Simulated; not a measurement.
Here are 2 structures of AgI, each relaxed with r2SCAN+rVV10 (a plane-wave code). (Simulation; spin polarisation is off.)

- database P4/nmm (4 atoms): it is tetragonal, P4/nmm (No. 129); a = 4.395 Å, c = 6.431 Å in the conventional setting, 31.06 Å³ an atom. Around Ag lie 4 I at 2.89 Å; around I lie 4 Ag at 2.89 Å.
- database P6_3mc (8 atoms): it is hexagonal, P6_3mc (No. 186); a = 4.441 Å, c = 14.881 Å in the conventional setting, 31.77 Å³ an atom. Around Ag lie 4 I at 2.86–2.89 Å and 3 Ag at 2.98 Å; around I lie 4 Ag at 2.86–2.89 Å.

(1) Which is lowest in energy with r2SCAN+rVV10, and by how much?

(2) Does the order change among the functionals that relaxed these cells?

(3) What gaps does HSE06 give on these cells?

(4) What gaps does PBE give on these cells?

Results:

(1) With r2SCAN+rVV10 the two lowest, database P6_3mc (8 atoms) and database P4/nmm (4 atoms), differ by 2 meV an atom, less than the 3 meV that these k meshes can be trusted to. Other structures, not computed here, could lie lower.

(2) It can't be told. With PBE-D3(BJ), PBE-D4 the lowest cells aren't resolved. PBE-D3(BJ): database P4/nmm (4 atoms) 1, database P6_3mc (8 atoms) 0 meV an atom. PBE-D4: database P4/nmm (4 atoms) 0, database P6_3mc (8 atoms) 0 meV an atom.

(3) database P4/nmm (4 atoms): 2.38 d (Γ); database P6_3mc (8 atoms): 2.53 d (Γ) (eV; d direct, i indirect).

(4) database P4/nmm (4 atoms): 1.34 d (Γ); database P6_3mc (8 atoms): 1.49 d (Γ) (eV; d direct, i indirect).

No spin-orbit coupling is included; it can move band edges with weight on the heavy atoms by tenths of an eV.

The meshes of the hybrids are coarse, so their gaps aren't converged to the digits shown.

Time and hardware: 16 timed runs behind this (inputs of 4 to 8 atoms) took 10 s to 5.7 min of wall time each (median 82 s), on 2 threads of various AMD EPYC and Arm Neoverse processors, plus one NVIDIA H100 GPU for 2 of the runs. Among them: PBE-D4 relaxation (2 runs), 12 to 24 s each on 2 threads; HSE06 single point (2 runs), 2.6 to 3.5 min each on 2 threads, plus one NVIDIA H100 GPU for one of the runs. Each time covers all that its run computed. The hosts were shared, and the program was a development build.
